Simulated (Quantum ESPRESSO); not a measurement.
The system is VSe2.

```
CELL_PARAMETERS angstrom
3.35500 0.00000 0.00000
-1.67750 2.90552 0.00000
0.00000 0.00000 6.13400
ATOMIC_POSITIONS crystal
Se 0.66667 0.33333 0.75000
Se 0.33333 0.66667 0.25000
V 0.00000 0.00000 0.00000
```

Base run:

| Item | Value |
| --- | --- |
| Program | Quantum ESPRESSO 7.5 |
| Functional | PBEsol |
| Potentials or basis | GBRV 1.5 PBEsol |
| Cutoff | 612 eV |
| Density cutoff | 4898 eV |
| k mesh | 9 × 9 × 5 |
| Occupations | fermi-dirac, width 0.05 eV |
| Spin | collinear spin, ferromagnetic start |
| Starting moments | [0.0, 0.0, 2.0] μB |

Its results: band gap on the k mesh none (metal or under the smearing width); pressure -1.7 GPa; net moment 0.61 μB per cell; largest force 0.136 eV/Å.

The run is repeated on the same cell with these changes: functional from PBEsol to LDA; potentials or basis from GBRV 1.5 PBEsol to GBRV 1.5 LDA. What comes out?

Band gap on the k mesh none (metal or under the smearing width); pressure -5.0 GPa; net moment 0.00 μB per cell; largest force 0.071 eV/Å.

Caveats: some levels on the path didn't converge; this functional lacks dispersion, which binds the layers, so the pressure and a relaxed spacing across them are unreliable (some runs).

Wall time of the runs with 3 atoms in the input: PBEsol band structure, 3.2 min; LDA band structure, 3.3 min. They ran on 2 MPI ranks of Arm Neoverse V1. The times give a sense of scale, and aren't a controlled comparison. The hosts were shared, so the times are rough.
